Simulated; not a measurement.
# FeSb (P6_3/mmc): a series of runs, part 2 of 2

The steps go on from the part before.

## 3. Single point, PBEsol, collinear spin, ferrimagnetic start

input.yaml

```yaml
crystal:
  lattice:
    - [4.06, 0.0, 0.0]
    - [-2.03, 3.5160631394, 0.0]
    - [0.0, 0.0, 5.13]
  atoms:
    - { symbol: Sb, position: [0.6666666667, 0.3333333333, 0.75] }
    - { symbol: Sb, position: [0.3333333333, 0.6666666667, 0.25] }
    - { symbol: Fe, position: [0.0, 0.0, 0.5], spin: 3.0 }
    - { symbol: Fe, position: [0.0, 0.0, 0.0], spin: -1.5 }
hamiltonian:
  xc: pbesol
  pseudopotentials: { kind: paw }
magnetization:
  spin_polarized: true
kpoints:
  mp_grid: { grid: [8, 8, 5] }
scf:
  occupations: { method: fermi_dirac, width: 0.05 }
output:
  forces: true
  stress: true
  eigenvalues: true
```

Potentials or basis: built-in PAW.

Started as:

```console
> dft run input.yaml --threads 2 --pin off --max-ram 5632MiB --backend cpu --events-out ev --progress --plain --runs-dir out
```

What it wrote:

```text
Warning: RAYON_NUM_THREADS=2 ignored (pool sized by the plan → 2); use --threads N
Engine: dft, aarch64-unknown-linux-gnu
Pseudopotentials: kind: paw
[... 85 lines left out ...]
  k-point 0 ↑: bands = ["-73.1481", "-73.1273", "-39.6150", "-39.4264", "-39.2747", "-39.2747", "-39.2550", "-39.2550", "-14.7819", "-14.7819", "-14.7645", "-14.7487", "-14.7290", "-14.7290", "-14.7070", "-14.7070", "-14.7053", "-14.7053", "1.7931", "6.1179", "8.5070", "10.2883", "10.2883", "11.0888", "11.6356", "11.6356", "12.4611", "12.4611", "13.0945", "13.0945", "14.7244", "14.7244", "14.8464", "16.9201", "16.9201", "17.0838", "17.9616", "19.5018", "20.5214", "20.5214"]
  k-point 1 ↑: bands = ["-73.1461", "-73.1293", "-39.5971", "-39.4446", "-39.2728", "-39.2728", "-39.2568", "-39.2568", "-14.7784", "-14.7784", "-14.7628", "-14.7500", "-14.7376", "-14.7376", "-14.7040", "-14.7040", "-14.7033", "-14.7033", "2.0169", "5.1204", "9.6904", "10.4350", "10.4350", "11.2603", "11.7418", "11.7418", "12.1554", "12.1554", "12.8217", "12.8217", "14.5086", "15.2342", "15.2342", "16.8827", "16.8827", "16.9174", "17.6034", "19.8461", "20.1925", "20.1925"]
  k-point 2 ↑: bands = ["-73.1409", "-73.1345", "-39.5502", "-39.4920", "-39.2679", "-39.2679", "-39.2618", "-39.2618", "-14.7683", "-14.7683", "-14.7586", "-14.7537", "-14.7535", "-14.7535", "-14.7013", "-14.7013", "-14.7004", "-14.7004", "2.6796", "3.7488", "10.8555", "10.8555", "11.2942", "11.4845", "11.4845", "11.6183", "12.0317", "12.0317", "12.4231", "12.4231", "14.1848", "15.1965", "16.0833", "16.0833", "16.6726", "16.6726", "18.8428", "19.9030", "19.9030", "19.9824"]
  k-point 39 ↓: bands = ["-71.3362", "-71.3294", "-37.6628", "-37.5995", "-37.5675", "-37.5671", "-37.5608", "-37.5605", "-14.7887", "-14.7871", "-14.7853", "-14.7629", "-14.7558", "-14.7551", "-14.7241", "-14.7211", "-14.7193", "-14.7163", "4.6533", "4.8107", "8.7552", "9.1150", "9.6689", "10.5851", "12.6283", "12.6431", "13.2483", "13.7773", "13.8863", "13.9078", "14.4367", "14.5138", "14.7920", "14.9007", "18.1335", "18.7891", "20.9251", "21.1693", "22.1900", "22.6921"]
```

It took 21 s on 2 threads of Arm Neoverse N1, shared host; peak memory 0.51 GiB.

Results:

```yaml
Free_energy: -21713.7976 eV
Pressure: -9.1 GPa
Band_gap_on_the_k_mesh: none (metal or under the smearing width)
Net_moment: 3.02 μB per cell
Absolute_moment: 3.60 μB per cell
Site_moments: Sb -0.06; Fe +1.62 μB
```

Levels at points of the mesh, in eV from the Fermi level:
Spin up:
```csv
k point,band 31,band 32,band 33,band 34,band 35,band 36
"(0.00, 0.00, 0.00)",0.61,0.61,0.74,2.81,2.81,2.97
"(0.00, -0.50, 0.00)",-1.13,-1.05,-1.00,-0.09,1.87,3.89
```
Spin down:
| k point | band 27 | band 28 | band 29 | band 30 | band 31 | band 32 | band 33 | band 34 |
| --- | --- | --- | --- | --- | --- | --- | --- | --- |
| (0.00, 0.00, 0.00) | -0.36 | -0.36 | 0.64 | 0.64 | 0.86 | 0.86 | 2.03 | 2.94 |
| (0.00, -0.50, 0.00) | -2.06 | -0.69 | -0.37 | 0.02 | 0.10 | 0.78 | 0.88 | 1.28 |

Caveat: the PAW data sets come from PBE, with cores solved anew for the run's functional, which leaves a small shift of forces and pressure; the starting moments weren't kept. Spin-orbit coupling is left out, which matters for the levels of Sb.

## 4. Single point, PBEsol, collinear spin, random start

input.yaml: that of step 3 with these lines changed.

```diff
@@ -8,4 +8,4 @@
     - { symbol: Sb, position: [0.3333333333, 0.6666666667, 0.25] }
-    - { symbol: Fe, position: [0.0, 0.0, 0.5], spin: 3.0 }
-    - { symbol: Fe, position: [0.0, 0.0, 0.0], spin: -1.5 }
+    - { symbol: Fe, position: [0.0, 0.0, 0.5], spin: -0.56 }
+    - { symbol: Fe, position: [0.0, 0.0, 0.0], spin: 2.15 }
 hamiltonian:
```

Started as:

```console
> dft run input.yaml --threads 2 --pin off --max-ram 5632MiB --backend cpu --events-out ev --progress --plain --runs-dir out
```

Wall time 26 s (2 threads of Arm Neoverse N1, shared host); peak memory 0.51 GiB.

Results (log left out):

* Free energy: -21713.7976 eV
* Pressure: -9.1 GPa
* Band gap on the k mesh: none (metal or under the smearing width)
* Net moment: 3.02 μB per cell
* Absolute moment: 3.60 μB per cell
* Site moments: Sb -0.06; Fe +1.62 μB

Stress tensor (GPa, compression positive):
```
 -8.25   0.00   0.00
  0.00  -8.25   0.00
  0.00   0.00 -10.69
```

Levels at points of the mesh, in eV from the Fermi level:
Spin up:
| k point | band 29 | band 30 | band 31 | band 32 | band 33 | band 34 | band 35 | band 36 | band 37 | band 38 |
| --- | --- | --- | --- | --- | --- | --- | --- | --- | --- | --- |
| (0.00, 0.00, 0.00) | -1.02 | -1.02 | 0.61 | 0.61 | 0.74 | 2.81 | 2.81 | 2.97 | 3.85 | 5.39 |
| (0.00, -0.50, 0.00) | -1.72 | -1.37 | -1.13 | -1.05 | -1.00 | -0.09 | 1.87 | 3.89 | 4.18 | 5.49 |
Spin down:
| k point | band 28 | band 29 | band 30 | band 31 | band 32 | band 33 |
| --- | --- | --- | --- | --- | --- | --- |
| (0.00, 0.00, 0.00) | -0.36 | 0.64 | 0.64 | 0.86 | 0.86 | 2.03 |
| (0.00, -0.50, 0.00) | -0.69 | -0.37 | 0.02 | 0.10 | 0.78 | 0.88 |

Caveat: the PAW data sets come from PBE, with cores solved anew for the run's functional, which leaves a small shift of forces and pressure; the starting moments weren't kept. The run has no spin-orbit coupling, so splittings on Sb are missing.

## 5. Overview

```tsv
spin	gap on the mesh (eV)	pressure (GPa)	moment (μB)
collinear, antiferromagnetic start	none	-9.1	3.02
collinear, ferrimagnetic start	none	-9.1	3.02
collinear, random start	none	-9.1	3.02
```

Alike in all rows: task single point; level PBEsol; potentials or basis built-in PAW; cell as given; k mesh 8 × 8 × 5; cutoff (eV) 420; smearing fermi-dirac 0.05 eV.

Every run on the cell as given and a fine mesh finds a metal.

Caveats: the PAW data sets come from PBE, with cores solved anew for the run's functional, which leaves a small shift of forces and pressure; the starting moments weren't kept.

Total energies depend on the potentials used, so only differences within one code and one set of settings carry meaning.
